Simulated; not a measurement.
## Is this structure of HfH2 stable?

Atoms and cell were relaxed at zero pressure (2.1 % in volume from the start). The relaxed cell:

```xyz
3
Lattice="-1.7406 1.7406 2.1685 1.7406 -1.7406 2.1685 1.7406 1.7406 -2.1685" Properties=species:S:1:pos:R:3 pbc="T T T"
H     0.0000    1.7406    1.0843
H     1.7406    0.0000    1.0843
Hf    0.0000    0.0000    0.0000
```

Space group I4/mmm (No. 139); conventional cell a = 3.481 Å, b = 3.481 Å, c = 4.337 Å, α = 90.00°, β = 90.00°, γ = 90.00°.

Method: PBE, PAW datasets, plane waves to 420 eV, 9×9×9 Γ-centred mesh, fermi-dirac occupations of width 0.100 eV. Spin: none; no U, no spin-orbit coupling.

Problem. Where does it lie against the elements?

Solution. -0.472 eV an atom at 0 K against the elements' lowest computed crystals and the free molecules of gases, with no empirical correction.

Problem. Does it lie on the convex hull?

Solution. Among the phases that we computed and relaxed alike, the lowest mixture with other formulas is 11 % Hf + 89 % HfH3 (shares of atoms). The cell lies 292 meV an atom below it, so this formula doesn't split. No lower structure of the same formula is in the table beyond the error of 20 meV, so it is stable at this level.

The start was: a database entry at a slightly scaled volume.

Caveats: differences under 20 meV an atom lie within the error of meshes and cutoff; the relaxation keeps the start's symmetry, so a distorted cell may lie lower; zero-point energy is left out, some tens of meV an atom in hydrides, and rivals outside our set may lie lower.

Run time: the run behind this (3 atoms in its input) took 13 s on 2 threads of Arm Neoverse V1, with a peak memory of 0.34 GiB. Launch command: `dft run input.yaml --threads 2 --pin off --max-ram 2560MiB --backend cpu --events-out ev --progress --plain --runs-dir out`. The host was shared, so the time is rough. The program was a development build.
